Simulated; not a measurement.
**Computed properties of ScF$_{3}$**

```
CELL_PARAMETERS angstrom
2.85684 1.64940 2.33115
-2.85684 1.64940 2.33115
0.00000 -3.29879 2.33115
ATOMIC_POSITIONS crystal
Sc 0.00000 0.00000 0.00000
F 0.50000 0.00193 0.99807
F 0.00193 0.99807 0.50000
F 0.99807 0.50000 0.00193
```

Atoms are numbered in the order listed.

The cell is the one relaxed in the Materials Project (mp-10694), not relaxed further here; entries there can be hypothetical.

All numbers are computed: DFT, r2SCAN, all-electron LAPW, scalar-relativistic; DFT, r2SCAN, PAW with the program's default frozen-core files, scalar-relativistic; DFT, r2SCAN, all-electron PAW with datasets made for the crystal, scalar-relativistic.

For LAPW: a Γ-centred 8×8×8 k mesh, Fermi–Dirac smearing of 0.01 eV, basis error target 1 meV/atom, no spin polarisation. PAW takes a cutoff of 500 eV at this cell (files made with PBE, cores remade for this functional). The crystal-made all-electron datasets (AE datasets) take a cutoff of 400 eV at this cell. The runs share mesh, smearing and spin set-up. Values come from LAPW unless marked.

```json
{
 "Löwdin charges (with 0.06 e of the cell spilling out of the atomic basis, so their sizes and signs hang on that basis)": "Sc1 1.57, F2 -0.50 e",
 "Field gradients Vzz (crystal-made datasets)": "Sc1 0.01 (η = 0.00), F2 5.92 (η = 0.00) in 10²¹ V/m²",
 "Band gap": "6.95 eV, indirect from T (0.5, -0.5, 0.5) to Γ",
 "Bader charges (from the PAW run)": "Sc1 +2.29, F2 -0.76 e",
 "Pressure at this cell": "-7.3 kbar",
 "Volume per atom": "16.48 Å³"
}
```

Give the computed value. Largest force.

0.00028 Ha/bohr on F2.

Give the computed value. Smallest direct gap on the path.

7.46 eV.

Run times: 3 timed runs behind this (inputs of 4 atoms) took 25 to 28 s of wall time each, on one thread (processor not recorded). The program was a development build.
